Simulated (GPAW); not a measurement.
Input of a GPAW 26.7.0 run:

Contents of run.py:

```python
from ase.dft.bandgap import bandgap
from ase.io import read, write
from ase.units import GPa
from gpaw import GPAW, PW

atoms = read('ZrO2.xyz')

calc = GPAW(mode=PW(800),
            xc='revPBE',
            kpts={'size': (9, 9, 9), 'gamma': True},
            occupations={'name': 'fermi-dirac', 'width': 0.05},
            nbands=24,
            convergence={'density': 1e-05, 'energy': 1e-05},
            maxiter=150,
            txt='gpaw.txt')
atoms.calc = calc
energy = atoms.get_potential_energy()
forces = atoms.get_forces()
stress = atoms.get_stress()
calc.write('gs.gpw')
write('result.traj', atoms)
print(f'Energy: {energy:.6f} eV')
print('Forces (eV/A):')
print(forces.round(4))
print('Stress (GPa):', (stress / GPa).round(3))
print('Fermi level:', round(calc.get_fermi_level(), 4), 'eV')
print(f'Gap: {bandgap(calc)[0]:.4f} eV, direct: {bandgap(calc, direct=True)[0]:.4f} eV')

path = atoms.cell.bandpath('GXWKGLUWLK,UX', npoints=100, eps=1e-4)
bs_calc = calc.fixed_density(kpts=path, symmetry='off', nbands=35,
                             convergence={'bands': 'CBM+6.0', 'eigenstates': 1e-6}, txt='bands.txt')
bs = bs_calc.band_structure()
bs.write('bs.json')
print(f'Gap on the path: {bandgap(bs_calc)[0]:.4f} eV')
```

Contents of ZrO2.xyz:

```xyz
3
Lattice="0.0000000000 2.5450727058 2.5450727058 2.5450727058 0.0000000000 2.5450727058 2.5450727058 2.5450727058 0.0000000000" Properties=species:S:1:pos:R:3 pbc="T T T"
Zr     0.0000000000      0.0000000000      0.0000000000
O      3.8176090587      3.8176090587      3.8176090587
O      1.2725363529      1.2725363529      1.2725363529
```

Potentials or basis: the program's PAW data sets (release 1.2.1) made for this functional, pw.

The run is started by

```console
$ OMP_NUM_THREADS=1 python run.py
```

What does it give for the pressure?

5.5 GPa.

Estimate the band gap along the path.

3.38 eV, indirect (least direct gap 3.86 eV).

Predict the band gap on the k mesh.

3.43 eV, indirect (least direct gap 3.91 eV).

Levels at the corners of the path, in eV from the valence-band top:
```
point  band 10  band 11  band 12  band 13  band 14  band 15
    Γ    -0.53    -0.53    -0.53     3.38     3.38     6.73
    X    -1.51    -1.51     0.00     3.86     4.76     5.81
    W    -2.37    -1.37    -0.20     4.49     4.61     6.27
    K    -2.20    -1.21    -0.33     4.07     4.77     6.14
    Γ    -0.53    -0.53    -0.53     3.38     3.38     6.73
    L    -2.46    -1.64    -1.64     4.02     4.02     6.06
    U    -2.20    -1.21    -0.33     4.07     4.77     6.14
    W    -2.37    -1.37    -0.20     4.49     4.61     6.27
    L    -2.46    -1.64    -1.64     4.02     4.02     6.06
    K    -2.20    -1.21    -0.33     4.07     4.77     6.14
    U    -2.20    -1.21    -0.33     4.07     4.77     6.14
    X    -1.51    -1.51     0.00     3.86     4.76     5.81
```

revPBE gaps usually lie below the measured ones, often by a third to a half.

Cost: the revPBE band structure behind this (3 atoms in its input) took 64 s of wall time on one thread of Arm Neoverse V2. The host was shared with other jobs, which can slow a run.
